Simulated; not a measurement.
# CdCl$_{2}$: reading a single point

```xyz
3
Lattice="6.2728 0.0000 0.0000 5.0729 3.6897 0.0000 5.0729 1.6498 3.3004" Properties=species:S:1:pos:R:3 pbc="T T T"
Cd    0.0000    0.0000    0.0000
Cl    4.1047    1.3349    0.8251
Cl   12.3140    4.0046    2.4753
```

The numbers come from plane-wave PAW DFT: PBEsol, no spin polarisation, 420 eV, 8×8×8 Γ-centred k points, fermi-dirac occupations (width 0.0584 eV). Nothing was relaxed.

(1) Where is the largest force?

(2) Metal or insulator? Give the gap.

(3) Is the cell too large or too small?

(4) How is the charge shared?

(5) What is the formation energy?

(6) Which orbitals make up the band edges?

(7) What do density and ELF say about some of the short contacts?

Origin: a database entry at a rescaled volume.

Results:

(1) The largest is on Cl2 (and as large on other atoms): 0.44 eV/Å, components (0.41, 0.13, 0.08). It makes 57° with the line to a nearest neighbour, Cd1 at 2.68 Å.

(2) The gap is 3.19 eV, indirect (the least direct gap found is 3.38 eV). A semilocal functional usually gives too small a gap.

(3) The pressure is -2.3 GPa (compression positive), so with the atoms held at these fractions the cell would first shrink.

(4) Bader charges in e: Cd +1.10, Cl -0.55. In the mean Cd gives up most and Cl takes most.

(5) -1.14 eV an atom against the elements' usual phases (free molecules for gases, crystals otherwise, with no correction for O₂ or N₂), so it is bound against them; other compounds may still compete. Relaxing would lower it.

(6) Within 0.7 eV of the edges, the states project mainly on Cl p (94 %) below the gap and on Cd s (62 %) and Cl p (26 %) above it.

(7) Cd–Cl at 2.68 Å: least valence density 0.29 e/Å³ and ELF 0.15 there. Both are smooth PAW fields, read partly inside the augmentation spheres.

Run time: the run behind this (3 atoms in its input) took 18 s (wall time) on one thread (processor not recorded). The program was a development build.
